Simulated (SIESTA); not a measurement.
The system is TiAs.

```xyz
4
Lattice="3.6802 0.0000 0.0000 -1.8401 3.1871 0.0000 0.0000 0.0000 6.0237" Properties=species:S:1:pos:R:3 pbc="T T T"
As    0.0000    2.1248    1.5059
As    1.8401    1.0624    4.5178
Ti    0.0000    0.0000    0.0000
Ti    0.0000    0.0000    3.0118
```

The cell is a database's computed one.

Base run:

| Property | Result |
| --- | --- |
| Program | SIESTA 5.4.2 |
| Functional | PBEsol |
| Potentials or basis | PseudoDojo 0.4 standard (PBEsol files) |
| Basis | DZP (energy shift 0.003 Ry; two zetas on semicore shells) |
| Grid cutoff | 800 Ry |
| Energy shift | 0.003 Ry |
| k mesh | 6 × 6 × 4 |
| Occupations | fermi-dirac, width 0.05 eV |
| Spin | no spin polarisation |
| Hubbard terms | Ti d U = 2 eV |

Its results: band gap on the k mesh none (metal or under the smearing width); pressure 1.0 GPa.

After a change of settings the same cell gave: band gap on the k mesh none (metal or under the smearing width); pressure 8.6 GPa. Which change was it?
A. hubbard terms from Ti d U = 2 eV to Ti d U = 6 eV
B. hubbard terms from Ti d U = 2 eV to Ti d U = 4 eV
C. hubbard terms from Ti d U = 2 eV to none

A.

Caveats: the basis of atomic orbitals isn't converged, which shifts pressures, moduli and gaps; U without spin polarisation on a metal has little footing; the U is typed as a test and isn't derived for this compound.

Time and hardware: 4 timed runs behind this (inputs of 4 atoms) needed 88 s to 7.3 min of wall time each, on one thread of Intel Xeon 6975P-C (Granite Rapids). Launch command of the longest: `siesta < TiAs.fdf > TiAs.out 2>&1`. The hosts were shared with other jobs.
